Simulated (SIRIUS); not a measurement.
# InAs (P6_3mc) in SIRIUS: equation of state, part 3 of 3

SIRIUS 7.12.0. The steps go on from the part before.

## 5. Equation of state, PBEsol, 29.10 Å³/atom (volume scaled by 1.02)

sirius.json reads:

```json
{
  "control": {
    "processing_unit": "cpu",
    "std_evp_solver_name": "lapack",
    "gen_evp_solver_name": "lapack",
    "verbosity": 2,
    "print_forces": false,
    "ortho_rf": true,
    "use_second_variation": true,
    "rmt_max": 3.0,
    "num_bands_to_print": 24,
    "save_wf": true
  },
  "parameters": {
    "electronic_structure_method": "full_potential_lapwlo",
    "xc_functionals": ["XC_GGA_X_PBE_SOL", "XC_GGA_C_PBE_SOL"],
    "core_relativity": "dirac",
    "valence_relativity": "iora",
    "num_fv_states": 53,
    "smearing": "fermi_dirac",
    "smearing_width": 0.0018374661,
    "pw_cutoff": 20,
    "gk_cutoff": 3.61,
    "lmax_apw": 10,
    "lmax_rho": 8,
    "lmax_pot": 8,
    "num_mag_dims": 0,
    "auto_rmt": 0,
    "ngridk": [7, 7, 4],
    "shiftk": [0, 0, 0],
    "num_dft_iter": 80,
    "energy_tol": 1e-07,
    "density_tol": 1e-05,
    "use_symmetry": true
  },
  "settings": {"tol_ne": 1e-10},
  "iterative_solver": {"type": "exact"},
  "mixer": {"type": "anderson", "beta": 0.5, "max_history": 8},
  "unit_cell": {
    "lattice_vectors": [[8.2013222775, 0.0, 0.0], [-4.1006611388, 7.1025534368, 0.0], [0.0, 0.0, 13.4845802143]],
    "atom_types": ["As", "In"],
    "atom_files": {"As": "As.json", "In": "In.json"},
    "atoms": {
      "As": [[0.3333333333, 0.6666666667, 0.37491186], [0.6666666667, 0.3333333333, 0.87491186]],
      "In": [[0.3333333333, 0.6666666667, 0.00058814], [0.6666666667, 0.3333333333, 0.50058814]]
    }
  }
}
```

As.json reads:

```json
{
  "name": "arsenic",
  "symbol": "As",
  "number": 33,
  "mass": 74.9216,
  "rmin": 1e-06,
  "rmt": 2.33,
  "nrmt": 800,
  "rinf": 15.07,
  "core": "1s2s2p",
  "valence": [
    {"basis": [{"enu": -0.06, "dme": 0, "n": 0, "auto": 0}, {"enu": -0.06, "dme": 1, "n": 0, "auto": 0}]},
    {"l": 0, "n": 1, "basis": [{"enu": -0.0814, "dme": 0, "n": 0, "auto": 0}]},
    {"l": 1, "n": 2, "basis": [{"enu": 0.04, "dme": 0, "n": 0, "auto": 0}]},
    {"l": 2, "n": 3, "basis": [{"enu": 0.04, "dme": 0, "n": 0, "auto": 0}]},
    {"l": 3, "n": 4, "basis": [{"enu": 0.04, "dme": 0, "n": 0, "auto": 0}]}
  ],
  "lo": [
    {
      "l": 0,
      "basis": [{"enu": -0.0814, "dme": 0, "n": 0, "auto": 0}, {"enu": -0.0814, "dme": 1, "n": 0, "auto": 0}]
    },
    {
      "l": 0,
      "basis": [{"enu": -0.0814, "dme": 1, "n": 0, "auto": 0}, {"enu": -0.0814, "dme": 2, "n": 0, "auto": 0}]
    },
    {
      "l": 0,
      "basis": [{"enu": -6.7108, "dme": 0, "n": 3, "auto": 1}, {"enu": -6.7108, "dme": 1, "n": 3, "auto": 1}]
    },
    {
      "l": 0,
      "basis": [{"enu": -0.0814, "dme": 0, "n": 0, "auto": 0}, {"enu": 2.129, "dme": 0, "n": 0, "auto": 0}]
    },
    {"l": 1, "basis": [{"enu": 0.04, "dme": 0, "n": 0, "auto": 0}, {"enu": 0.04, "dme": 1, "n": 0, "auto": 0}]},
    {
      "l": 1,
      "basis": [{"enu": -4.6609, "dme": 0, "n": 3, "auto": 1}, {"enu": -4.6609, "dme": 1, "n": 3, "auto": 1}]
    },
    {
      "l": 1,
      "basis": [{"enu": -4.6609, "dme": 1, "n": 3, "auto": 1}, {"enu": 0.04, "dme": 0, "n": 0, "auto": 0}]
    },
    {"l": 1, "basis": [{"enu": 0.04, "dme": 0, "n": 0, "auto": 0}, {"enu": 3.4293, "dme": 0, "n": 0, "auto": 0}]},
    {"l": 2, "basis": [{"enu": 0.04, "dme": 0, "n": 0, "auto": 0}, {"enu": 0.04, "dme": 1, "n": 0, "auto": 0}]},
    {
      "l": 2,
      "basis": [{"enu": -1.2685, "dme": 0, "n": 3, "auto": 1}, {"enu": -1.2685, "dme": 1, "n": 3, "auto": 1}]
    },
    {
      "l": 2,
      "basis": [{"enu": -1.2685, "dme": 1, "n": 3, "auto": 1}, {"enu": 0.04, "dme": 0, "n": 0, "auto": 0}]
    },
    {"l": 2, "basis": [{"enu": 0.04, "dme": 0, "n": 0, "auto": 0}, {"enu": 3.8713, "dme": 0, "n": 0, "auto": 0}]},
    {"l": 3, "basis": [{"enu": 0.04, "dme": 0, "n": 0, "auto": 0}, {"enu": 0.04, "dme": 1, "n": 0, "auto": 0}]},
    {"l": 3, "basis": [{"enu": 0.04, "dme": 0, "n": 0, "auto": 0}, {"enu": 3.2451, "dme": 0, "n": 0, "auto": 0}]}
  ],
  "free_atom": [... radial grid and density of the free atom, the start of the SCF ...]
}
```

In.json reads:

```json
{
  "name": "indium",
  "symbol": "In",
  "number": 49,
  "mass": 114.818,
  "rmin": 1e-06,
  "rmt": 2.48,
  "nrmt": 800,
  "rinf": 19.56,
  "core": "1s2s2p3s3p3d",
  "valence": [
    {"basis": [{"enu": -0.06, "dme": 0, "n": 0, "auto": 0}, {"enu": -0.06, "dme": 1, "n": 0, "auto": 0}]},
    {"l": 0, "n": 1, "basis": [{"enu": -0.0158, "dme": 0, "n": 0, "auto": 0}]},
    {"l": 1, "n": 2, "basis": [{"enu": 0.04, "dme": 0, "n": 0, "auto": 0}]},
    {"l": 2, "n": 3, "basis": [{"enu": 0.04, "dme": 0, "n": 0, "auto": 0}]},
    {"l": 3, "n": 4, "basis": [{"enu": 0.04, "dme": 0, "n": 0, "auto": 0}]}
  ],
  "lo": [
    {
      "l": 0,
      "basis": [{"enu": -0.0158, "dme": 0, "n": 0, "auto": 0}, {"enu": -0.0158, "dme": 1, "n": 0, "auto": 0}]
    },
    {
      "l": 0,
      "basis": [{"enu": -4.2373, "dme": 0, "n": 4, "auto": 1}, {"enu": -4.2373, "dme": 1, "n": 4, "auto": 1}]
    },
    {
      "l": 0,
      "basis": [{"enu": -4.2373, "dme": 1, "n": 4, "auto": 1}, {"enu": -0.0158, "dme": 0, "n": 0, "auto": 0}]
    },
    {
      "l": 0,
      "basis": [{"enu": -0.0158, "dme": 0, "n": 0, "auto": 0}, {"enu": 2.5856, "dme": 0, "n": 0, "auto": 0}]
    },
    {"l": 1, "basis": [{"enu": 0.04, "dme": 0, "n": 0, "auto": 0}, {"enu": 0.04, "dme": 1, "n": 0, "auto": 0}]},
    {
      "l": 1,
      "basis": [{"enu": -2.7247, "dme": 0, "n": 4, "auto": 1}, {"enu": -2.7247, "dme": 1, "n": 4, "auto": 1}]
    },
    {
      "l": 1,
      "basis": [{"enu": -2.7247, "dme": 1, "n": 4, "auto": 1}, {"enu": 0.04, "dme": 0, "n": 0, "auto": 0}]
    },
    {"l": 1, "basis": [{"enu": 0.04, "dme": 0, "n": 0, "auto": 0}, {"enu": 3.0317, "dme": 0, "n": 0, "auto": 0}]},
    {"l": 2, "basis": [{"enu": 0.04, "dme": 0, "n": 0, "auto": 0}, {"enu": 0.04, "dme": 1, "n": 0, "auto": 0}]},
    {
      "l": 2,
      "basis": [{"enu": -0.5503, "dme": 0, "n": 4, "auto": 1}, {"enu": -0.5503, "dme": 1, "n": 4, "auto": 1}]
    },
    {
      "l": 2,
      "basis": [{"enu": -0.5503, "dme": 1, "n": 4, "auto": 1}, {"enu": 0.04, "dme": 0, "n": 0, "auto": 0}]
    },
    {"l": 2, "basis": [{"enu": 0.04, "dme": 0, "n": 0, "auto": 0}, {"enu": 3.4219, "dme": 0, "n": 0, "auto": 0}]},
    {"l": 3, "basis": [{"enu": 0.04, "dme": 0, "n": 0, "auto": 0}, {"enu": 0.04, "dme": 1, "n": 0, "auto": 0}]},
    {"l": 3, "basis": [{"enu": 0.04, "dme": 0, "n": 0, "auto": 0}, {"enu": 2.8691, "dme": 0, "n": 0, "auto": 0}]}
  ],
  "free_atom": [... radial grid and density of the free atom, the start of the SCF ...]
}
```

sirius_start.json reads:

```json
{
  "control": {
    "processing_unit": "cpu",
    "std_evp_solver_name": "lapack",
    "gen_evp_solver_name": "lapack",
    "verbosity": 1,
    "print_forces": false,
    "ortho_rf": true,
    "use_second_variation": true,
    "rmt_max": 3.0,
    "num_bands_to_print": 24,
    "save_wf": false
  },
  "parameters": {
    "electronic_structure_method": "full_potential_lapwlo",
    "xc_functionals": ["XC_LDA_X", "XC_LDA_C_PW"],
    "core_relativity": "dirac",
    "valence_relativity": "iora",
    "num_fv_states": 53,
    "smearing": "fermi_dirac",
    "smearing_width": 0.0055123983,
    "pw_cutoff": 20,
    "gk_cutoff": 2.88,
    "lmax_apw": 10,
    "lmax_rho": 8,
    "lmax_pot": 8,
    "num_mag_dims": 0,
    "auto_rmt": 0,
    "ngridk": [3, 3, 2],
    "shiftk": [0, 0, 0],
    "num_dft_iter": 30,
    "energy_tol": 0.01,
    "density_tol": 0.05,
    "use_symmetry": true
  },
  "settings": {"tol_ne": 1e-10},
  "iterative_solver": {"type": "exact"},
  "mixer": {"type": "anderson", "beta": 0.5, "max_history": 8},
  "unit_cell": {
    "lattice_vectors": [[8.2013222775, 0.0, 0.0], [-4.1006611388, 7.1025534368, 0.0], [0.0, 0.0, 13.4845802143]],
    "atom_types": ["As", "In"],
    "atom_files": {"As": "As.json", "In": "In.json"},
    "atoms": {
      "As": [[0.3333333333, 0.6666666667, 0.37491186], [0.6666666667, 0.3333333333, 0.87491186]],
      "In": [[0.3333333333, 0.6666666667, 0.00058814], [0.6666666667, 0.3333333333, 0.50058814]]
    }
  }
}
```

Run with:

```console
$ OMP_NUM_THREADS=1 sirius.scf --input=sirius_start.json --output=start.json
$ OMP_NUM_THREADS=1 sirius.scf --input=sirius.json --output=output.json --task=1
```

It took 7.3 min on 1 thread of Arm Neoverse N1, shared host; peak memory 0.88 GiB.

It converged, with:

```
Free energy                                       : -443007.3468 eV
Band gap on the k mesh                            : none (metal or under the smearing width)
All electrons inside the program's atomic spheres : In 47.11; As 31.31 (radii As 2.33, In 2.48 bohr)
```

## 6. Equation of state, PBEsol, 29.67 Å³/atom (volume scaled by 1.04)

sirius.json: that of step 5 with these lines changed.

```diff
@@ -39,3 +39,3 @@
   "unit_cell": {
-    "lattice_vectors": [[8.2013222775, 0.0, 0.0], [-4.1006611388, 7.1025534368, 0.0], [0.0, 0.0, 13.4845802143]],
+    "lattice_vectors": [[8.2545791092, 0.0, 0.0], [-4.1272895546, 7.1486752061, 0.0], [0.0, 0.0, 13.572144877]],
     "atom_types": ["As", "In"],
```

As.json is that of step 5.

In.json is that of step 5.

sirius_start.json: that of step 5 with these lines changed.

```diff
@@ -39,3 +39,3 @@
   "unit_cell": {
-    "lattice_vectors": [[8.2013222775, 0.0, 0.0], [-4.1006611388, 7.1025534368, 0.0], [0.0, 0.0, 13.4845802143]],
+    "lattice_vectors": [[8.2545791092, 0.0, 0.0], [-4.1272895546, 7.1486752061, 0.0], [0.0, 0.0, 13.572144877]],
     "atom_types": ["As", "In"],
```

Potentials or basis: all-electron FP-LAPW, apw+lo standard.

Run with:

```console
$ OMP_NUM_THREADS=1 sirius.scf --input=sirius_start.json --output=start.json
$ OMP_NUM_THREADS=1 sirius.scf --input=sirius.json --output=output.json --task=1
```

Wall time 7 min (1 thread of Arm Neoverse N1, shared host); peak memory 0.89 GiB.

Results (log left out):

```yaml
Free_energy: -443007.3179 eV
Band_gap_on_the_k_mesh: none (metal or under the smearing width)
All_electrons_inside_the_program's_atomic_spheres: In 47.10; As 31.29 (radii As 2.33, In 2.48 bohr)
```

## 7. Equation of state, PBEsol, 30.24 Å³/atom (volume scaled by 1.06)

sirius.json: that of step 6 with these lines changed.

```diff
@@ -39,3 +39,3 @@
   "unit_cell": {
-    "lattice_vectors": [[8.2545791092, 0.0, 0.0], [-4.1272895546, 7.1486752061, 0.0], [0.0, 0.0, 13.572144877]],
+    "lattice_vectors": [[8.3071574638, 0.0, 0.0], [-4.1535787321, 7.1942093969, 0.0], [0.0, 0.0, 13.6585939906]],
     "atom_types": ["As", "In"],
```

As.json reads:

```json
{
  "name": "arsenic",
  "symbol": "As",
  "number": 33,
  "mass": 74.9216,
  "rmin": 1e-06,
  "rmt": 2.33,
  "nrmt": 800,
  "rinf": 15.07,
  "core": "1s2s2p",
  "valence": [
    {"basis": [{"enu": -0.07, "dme": 0, "n": 0, "auto": 0}, {"enu": -0.07, "dme": 1, "n": 0, "auto": 0}]},
    {"l": 0, "n": 1, "basis": [{"enu": -0.0914, "dme": 0, "n": 0, "auto": 0}]},
    {"l": 1, "n": 2, "basis": [{"enu": 0.03, "dme": 0, "n": 0, "auto": 0}]},
    {"l": 2, "n": 3, "basis": [{"enu": 0.03, "dme": 0, "n": 0, "auto": 0}]},
    {"l": 3, "n": 4, "basis": [{"enu": 0.03, "dme": 0, "n": 0, "auto": 0}]}
  ],
  "lo": [
    {
      "l": 0,
      "basis": [{"enu": -0.0914, "dme": 0, "n": 0, "auto": 0}, {"enu": -0.0914, "dme": 1, "n": 0, "auto": 0}]
    },
    {
      "l": 0,
      "basis": [{"enu": -0.0914, "dme": 1, "n": 0, "auto": 0}, {"enu": -0.0914, "dme": 2, "n": 0, "auto": 0}]
    },
    {
      "l": 0,
      "basis": [{"enu": -6.7208, "dme": 0, "n": 3, "auto": 1}, {"enu": -6.7208, "dme": 1, "n": 3, "auto": 1}]
    },
    {
      "l": 0,
      "basis": [{"enu": -0.0914, "dme": 0, "n": 0, "auto": 0}, {"enu": 2.119, "dme": 0, "n": 0, "auto": 0}]
    },
    {"l": 1, "basis": [{"enu": 0.03, "dme": 0, "n": 0, "auto": 0}, {"enu": 0.03, "dme": 1, "n": 0, "auto": 0}]},
    {
      "l": 1,
      "basis": [{"enu": -4.6709, "dme": 0, "n": 3, "auto": 1}, {"enu": -4.6709, "dme": 1, "n": 3, "auto": 1}]
    },
    {
      "l": 1,
      "basis": [{"enu": -4.6709, "dme": 1, "n": 3, "auto": 1}, {"enu": 0.03, "dme": 0, "n": 0, "auto": 0}]
    },
    {"l": 1, "basis": [{"enu": 0.03, "dme": 0, "n": 0, "auto": 0}, {"enu": 3.4193, "dme": 0, "n": 0, "auto": 0}]},
    {"l": 2, "basis": [{"enu": 0.03, "dme": 0, "n": 0, "auto": 0}, {"enu": 0.03, "dme": 1, "n": 0, "auto": 0}]},
    {
      "l": 2,
      "basis": [{"enu": -1.2785, "dme": 0, "n": 3, "auto": 1}, {"enu": -1.2785, "dme": 1, "n": 3, "auto": 1}]
    },
    {
      "l": 2,
      "basis": [{"enu": -1.2785, "dme": 1, "n": 3, "auto": 1}, {"enu": 0.03, "dme": 0, "n": 0, "auto": 0}]
    },
    {"l": 2, "basis": [{"enu": 0.03, "dme": 0, "n": 0, "auto": 0}, {"enu": 3.8613, "dme": 0, "n": 0, "auto": 0}]},
    {"l": 3, "basis": [{"enu": 0.03, "dme": 0, "n": 0, "auto": 0}, {"enu": 0.03, "dme": 1, "n": 0, "auto": 0}]},
    {"l": 3, "basis": [{"enu": 0.03, "dme": 0, "n": 0, "auto": 0}, {"enu": 3.2351, "dme": 0, "n": 0, "auto": 0}]}
  ],
  "free_atom": [... radial grid and density of the free atom, the start of the SCF ...]
}
```

In.json reads:

```json
{
  "name": "indium",
  "symbol": "In",
  "number": 49,
  "mass": 114.818,
  "rmin": 1e-06,
  "rmt": 2.48,
  "nrmt": 800,
  "rinf": 19.56,
  "core": "1s2s2p3s3p3d",
  "valence": [
    {"basis": [{"enu": -0.07, "dme": 0, "n": 0, "auto": 0}, {"enu": -0.07, "dme": 1, "n": 0, "auto": 0}]},
    {"l": 0, "n": 1, "basis": [{"enu": -0.0258, "dme": 0, "n": 0, "auto": 0}]},
    {"l": 1, "n": 2, "basis": [{"enu": 0.03, "dme": 0, "n": 0, "auto": 0}]},
    {"l": 2, "n": 3, "basis": [{"enu": 0.03, "dme": 0, "n": 0, "auto": 0}]},
    {"l": 3, "n": 4, "basis": [{"enu": 0.03, "dme": 0, "n": 0, "auto": 0}]}
  ],
  "lo": [
    {
      "l": 0,
      "basis": [{"enu": -0.0258, "dme": 0, "n": 0, "auto": 0}, {"enu": -0.0258, "dme": 1, "n": 0, "auto": 0}]
    },
    {
      "l": 0,
      "basis": [{"enu": -4.2473, "dme": 0, "n": 4, "auto": 1}, {"enu": -4.2473, "dme": 1, "n": 4, "auto": 1}]
    },
    {
      "l": 0,
      "basis": [{"enu": -4.2473, "dme": 1, "n": 4, "auto": 1}, {"enu": -0.0258, "dme": 0, "n": 0, "auto": 0}]
    },
    {
      "l": 0,
      "basis": [{"enu": -0.0258, "dme": 0, "n": 0, "auto": 0}, {"enu": 2.5756, "dme": 0, "n": 0, "auto": 0}]
    },
    {"l": 1, "basis": [{"enu": 0.03, "dme": 0, "n": 0, "auto": 0}, {"enu": 0.03, "dme": 1, "n": 0, "auto": 0}]},
    {
      "l": 1,
      "basis": [{"enu": -2.7347, "dme": 0, "n": 4, "auto": 1}, {"enu": -2.7347, "dme": 1, "n": 4, "auto": 1}]
    },
    {
      "l": 1,
      "basis": [{"enu": -2.7347, "dme": 1, "n": 4, "auto": 1}, {"enu": 0.03, "dme": 0, "n": 0, "auto": 0}]
    },
    {"l": 1, "basis": [{"enu": 0.03, "dme": 0, "n": 0, "auto": 0}, {"enu": 3.0217, "dme": 0, "n": 0, "auto": 0}]},
    {"l": 2, "basis": [{"enu": 0.03, "dme": 0, "n": 0, "auto": 0}, {"enu": 0.03, "dme": 1, "n": 0, "auto": 0}]},
    {
      "l": 2,
      "basis": [{"enu": -0.5603, "dme": 0, "n": 4, "auto": 1}, {"enu": -0.5603, "dme": 1, "n": 4, "auto": 1}]
    },
    {
      "l": 2,
      "basis": [{"enu": -0.5603, "dme": 1, "n": 4, "auto": 1}, {"enu": 0.03, "dme": 0, "n": 0, "auto": 0}]
    },
    {"l": 2, "basis": [{"enu": 0.03, "dme": 0, "n": 0, "auto": 0}, {"enu": 3.4119, "dme": 0, "n": 0, "auto": 0}]},
    {"l": 3, "basis": [{"enu": 0.03, "dme": 0, "n": 0, "auto": 0}, {"enu": 0.03, "dme": 1, "n": 0, "auto": 0}]},
    {"l": 3, "basis": [{"enu": 0.03, "dme": 0, "n": 0, "auto": 0}, {"enu": 2.8591, "dme": 0, "n": 0, "auto": 0}]}
  ],
  "free_atom": [... radial grid and density of the free atom, the start of the SCF ...]
}
```

sirius_start.json: that of step 6 with these lines changed.

```diff
@@ -39,3 +39,3 @@
   "unit_cell": {
-    "lattice_vectors": [[8.2545791092, 0.0, 0.0], [-4.1272895546, 7.1486752061, 0.0], [0.0, 0.0, 13.572144877]],
+    "lattice_vectors": [[8.3071574638, 0.0, 0.0], [-4.1535787321, 7.1942093969, 0.0], [0.0, 0.0, 13.6585939906]],
     "atom_types": ["As", "In"],
```

Run with:

```console
$ OMP_NUM_THREADS=1 sirius.scf --input=sirius_start.json --output=start.json
$ OMP_NUM_THREADS=1 sirius.scf --input=sirius.json --output=output.json --task=1
```

Wall time 7.3 min (1 thread of Arm Neoverse N1, shared host); peak memory 0.9 GiB.

The run converged. Its results:

| Property | Result |
| --- | --- |
| Free energy | -443007.2757 eV |
| Band gap on the k mesh | none (metal or under the smearing width) |
| All electrons inside the program's atomic spheres | In 47.08; As 31.28 (radii As 2.33, In 2.48 bohr) |

## 8. Equation of state, PBEsol

Potentials or basis: all-electron FP-LAPW, apw+lo standard.

No new run: the results of the series are fitted here.

Results:

- Equilibrium volume: 28.18 Å³/atom
- Bulk modulus at fixed shape and positions: 56 GPa
- Pressure derivative of the bulk modulus: 5.3 (rough: it moves with the points fitted)

Energy against volume, from the lowest point:
```tsv
volume (Å³/atom)	energy (meV/atom)
26.817	12.53
27.387	3.83
27.958	0.00
28.529	0.50
29.099	4.72
29.670	11.95
30.240	22.50
```

Caveat: the cell was scaled at fixed shape and fractional positions, which overstates the stiffness of a crystal with free parameters, most of all of layers and chains.
